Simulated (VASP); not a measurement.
Here is a VASP 6.6.1 calculation.

File INCAR:

```
PREC = Accurate
ENCUT = 520
EDIFF = 1E-7
ISMEAR = -1
SIGMA = 0.05
LREAL = F
LASPH = T
NELM = 60
ALGO = Normal
ISIF = 2
LWAVE = F
LCHARG = F
GGA = PS
NBANDS = 18
```

Contents of KPOINTS:

```
Automatic mesh
0
Gamma
  9 9 4
```

File POSCAR:

```
TaSeS
1.0
    3.4333277683      0.0000000000      0.0000000000
   -1.7166638842      2.9733490669      0.0000000000
    0.0000000000      0.0000000000      6.3999500000
Ta Se S
1 1 1
Direct
    0.0000000000      0.0000000000      0.0105970000
    0.6666666667      0.3333333333      0.7439080000
    0.3333333333      0.6666666667      0.2454950000
```

Potentials or basis: VASP PAW PBE potentials, release 64 (Ta_pv, Se, S).

The run is started by

```console
$ cat potpaw_PBE.64/Ta_pv/POTCAR potpaw_PBE.64/Se/POTCAR potpaw_PBE.64/S/POTCAR > POTCAR
$ mpirun -np 1 vasp_std > vasp.out
```

(1) Predict the band gap on the k mesh.

(2) What does it give for the pressure?

(3) Estimate the largest force.

Results:

(1) none (metal or under the smearing width).

(2) -4.2 GPa.

(3) 0.389 eV/Å.

Caveat: the PAW data sets were made with another functional, which shifts forces and pressure a little; this functional lacks dispersion, which binds the layers, so the pressure and a relaxed spacing across them are unreliable.

Timing: the PBEsol single point behind this (3 atoms in its input) took 62 s of wall time on one MPI rank of Intel Xeon Platinum 8175M (Skylake/Cascade Lake). The host was shared with other jobs.
